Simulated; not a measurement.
Ga-69 NMR of the central transition in Ga2Se3

Cell: a structure deposited in the COD, ions relaxed with PBE at fixed cell.

Space group Cc (No. 9); a = 6.6600, b = 11.6500, c = 6.6600 Å, β = 108.12°.

| site | Wyckoff | site symmetry | x | y | z |
| --- | --- | --- | --- | --- | --- |
| Ga1 | 4a | 1 | 0.5298 | 0.2524 | 0.0048 |
| Ga3 | 4a | 1 | 0.4996 | 0.9144 | 0.0017 |
| Se5 | 4a | 1 | 0.6396 | 0.7362 | 0.8940 |
| Se7 | 4a | 1 | 0.6722 | 0.0783 | 0.8880 |
| Se9 | 4a | 1 | 0.1290 | 0.9199 | 0.8591 |

One atom of each set is listed; the run and its k-mesh use a cell of 10 atoms with edges of 6.71, 6.71, 6.66 Å.

All values are calculated (DFT, PBE, plane waves and PAW, scalar-relativistic, 420 eV cutoff, Γ-centred 8×8×7 k-points, Fermi–Dirac smearing 0.02 eV), not measured.

Ga-69 has I = 3/2 and Q = 171.0 mb (Pyykkö 2018); at 14.1 T its Larmor frequency is ν₀ = 144.5 MHz. Only the quadrupole interaction is simulated: positions count from each site's isotropic chemical shift, and shift anisotropy, dipolar and J coupling are left out.

The Ga sites: Ga1 (2 atoms; 4 Se at 2.36–2.48 Å); Ga3 (2 atoms; 4 Se at 2.35–2.47 Å).

Fitted components of the simulated spectrum:

```csv
component,|C_Q| (MHz),η
A,18.5,0.36
B,21.1,0.18
```

(1) Which site most likely gives which component?

## Answers

(1) By the calculation, A is Ga1, B is Ga3. At Ga1 and Ga3 V_zz points along its shortest bond, to Se (within 4°) in each case. Like point charges on the first shell alone (each adding as 1/d³) would give the same order.

Run time: the run behind this (10 atoms in its input) took 2.3 min of wall time on 4 threads of AMD EPYC 9R14 (Zen 4), with a peak memory of 2.5 GiB. Launch command: `dft run input.yaml --threads 4 --pin off --max-ram 8192MiB --backend cpu --events-out ev --progress --plain --runs-dir out`. The host was shared, so the time is rough. The program was a development build.
